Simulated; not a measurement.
The system is CuNi3N.

```
Cu Ni N
1.0
     3.70213    0.00000    0.00000
     0.00000    3.70213    0.00000
     0.00000    0.00000    3.70213
Cu Ni N
1 3 1
Cartesian
  0.0000 0.0000 0.0000
  1.8511 0.0000 1.8511
  1.8511 1.8511 0.0000
  0.0000 1.8511 1.8511
  1.8511 1.8511 1.8511
```

The cell comes from a database or a generator and needn't be the stable form of this composition.

| Item | Value |
| --- | --- |
| Program | unnamed code |
| Task | single point |
| Functional | PBE |
| Potentials or basis | built-in PAW |
| Cutoff | 420 eV (not typed: the program's choice for these potentials) |
| k mesh | 7 × 7 × 7 |
| Occupations | fermi-dirac, width 0.05 eV |
| Spin | collinear spin, ferromagnetic start |
| Starting moments | [0.6, 1.0, 1.0, 1.0, 0.0] μB |

On this cell: pressure 6.6 GPa; largest force zero by symmetry; net moment 0.00 μB per cell; band gap on the k mesh none (metal or under the smearing width).

The same run follows on a disturbed copy (atoms moved at random, drawn with an rms of 0.05 Å):

```
Cu Ni N
1.0
     3.70213    0.00000    0.00000
     0.00000    3.70213    0.00000
     0.00000    0.00000    3.70213
Cu Ni N
1 3 1
Direct
  0.01475 0.99253 0.99794
  0.50591 0.98165 0.51051
  0.51629 0.49078 0.01458
  0.00583 0.50247 0.48585
  0.49474 0.50236 0.51386
```

Question: What does the disturbed cell give?

Answer: The energy (extrapolated to zero smearing) moves by +19.9 meV/atom; pressure 7.6 GPa; largest force 1.571 eV/Å; net moment 0.00 μB per cell; band gap on the k mesh none (metal or under the smearing width).

Forces in eV/Å, atoms in the order of the input:
```
Cu  -0.130  0.123  0.044
Ni   0.123  1.565 -0.070
Ni  -0.128 -0.150 -0.513
Ni  -0.412 -0.398  0.460
N    0.547 -1.140  0.079
```

Stress tensor (GPa, compression positive):
```
7.66 0.17 0.35
0.17 8.38 0.03
0.35 0.03 6.64
```

Caveats: the starting moments weren't kept.

Cost: of two timed runs behind this (PBE single point; inputs of 5 atoms), the shorter took 7.8 s of wall time and the longer 84 s, on 2 threads of Arm Neoverse V2. Launch command: `dft run input.yaml --threads 2 --pin off --max-ram 5120MiB --backend cpu --events-out ev --progress --plain --runs-dir out`. The hosts were shared, and the program was a development build.
